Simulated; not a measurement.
# Why doesn't this TmBi2BrO4 calculation finish?

We look at TmBi2BrO4: a measured crystal structure (space group P4/mmm), with 8 atoms per cell. Source: COD entry 1526527; the sample's temperature and pressure aren't taken into account, and it need not be the stable phase.

Computed with DFT, PBE, PAW, plane waves, scalar-relativistic.

```yaml
crystal:
  lattice:
    - [3.8526, 0.0, 0.0]
    - [0.0, 3.8526, 0.0]
    - [0.0, 0.0, 9.137]
  atoms:
    - { symbol: Tm, position: [0.0, 0.0, 0.0] }
    - { symbol: Bi, position: [0.5, 0.5, 0.7282] }
    - { symbol: Bi, position: [0.5, 0.5, 0.2718] }
    - { symbol: Br, position: [0.0, 0.0, 0.5] }
    - { symbol: O, position: [0.5, 0.0, 0.853] }
    - { symbol: O, position: [0.0, 0.5, 0.853] }
    - { symbol: O, position: [0.5, 0.0, 0.147] }
    - { symbol: O, position: [0.0, 0.5, 0.147] }
hamiltonian:
  xc: pbe
  pseudopotentials: { kind: paw }
basis:
  ecutwfc: 420
kpoints:
  mp_grid: { grid: [5, 5, 2] }
scf:
  occupations: { method: fermi_dirac, width: 0.03 }
  lower_state_search: "off"
  algorithm: density_mixing
  max_iter: 50
  mixing: { algorithm: anderson, ndim: 2, beta: 0.8, preconditioner: none }
output:
  forces: true
  stress: true
```

The starting density is a sum of atomic densities corrected by a trained network, so it is already close to self-consistency.

Spin–orbit coupling is left out, so orbital moments of the f shell are missing. A semilocal functional without U tends to delocalise d and f electrons, and can give a metal where the real compound is an insulator. Spin is off, though the compound may be magnetic.

Launched as:
```sh
dft run input.yaml --threads 2 --pin off --max-ram 5120MiB --backend cpu --events-out ev --progress --plain --runs-dir out
```

It took 2.3 min on 2 threads of Arm Neoverse V2, with other jobs on the host, peak memory 0.45 GiB.

```tsv
iteration	Harris–Foulkes energy + 42762 (eV)	density residual (eV)
1	0.5534	1.07e-01
2	-0.1433	4.43e+00
3	0.4605	2.48e-01
4	-1.1236	6.13e+00
5	-0.6083	3.26e+00
6	-3.5479	4.85e+00
10	-169.4905	8.25e+02
14	-5468.2858	3.31e+04
16	-15309.6150	5.38e+04
19	-13019.9441	5.10e+04
23	-6818.3445	3.28e+04
28	-13416.1338	5.17e+04
32	-6880.8353	3.28e+04
37	-13420.9212	5.17e+04
41	-6879.8181	3.28e+04
46	-13421.0210	5.17e+04
47	-6881.2870	3.28e+04
48	-6549.9428	1.44e+04
49	-13422.5014	5.17e+04
50	-6880.9857	3.28e+04
```

The run ends with: did not converge after 50 iterations: dr2 = 3.28e4 (threshold 1.00e-7), under the density mixer `anderson` [...]

Q: What is going wrong, and which changes make it converge?

A: The run falls into a cycle of 3 steps and the residual stays around 3e+04 eV: the energy estimate swings by 6900 eV, and the same densities come round again, as the steps overshoot. The setting at fault is “Anderson, β 0.8, history 2, no preconditioner”: with the default settings (MSR1 mixing, preconditioner LDOS) the same cell converges in 20 iterations, with no gap on the k-mesh. The step is too long for the response of this metal; Kerker's filter doesn't cure it, so long-wavelength sloshing isn't the whole cause. Changes that cure it: mixing history raised to 8 (14 iterations); a switch to direct minimisation allowed after 20 iterations, with a limit of 50 (31 iterations); β lowered to 0.2 (43 iterations). No help: Kerker preconditioner added (cycles, last residual 3e+00 eV).
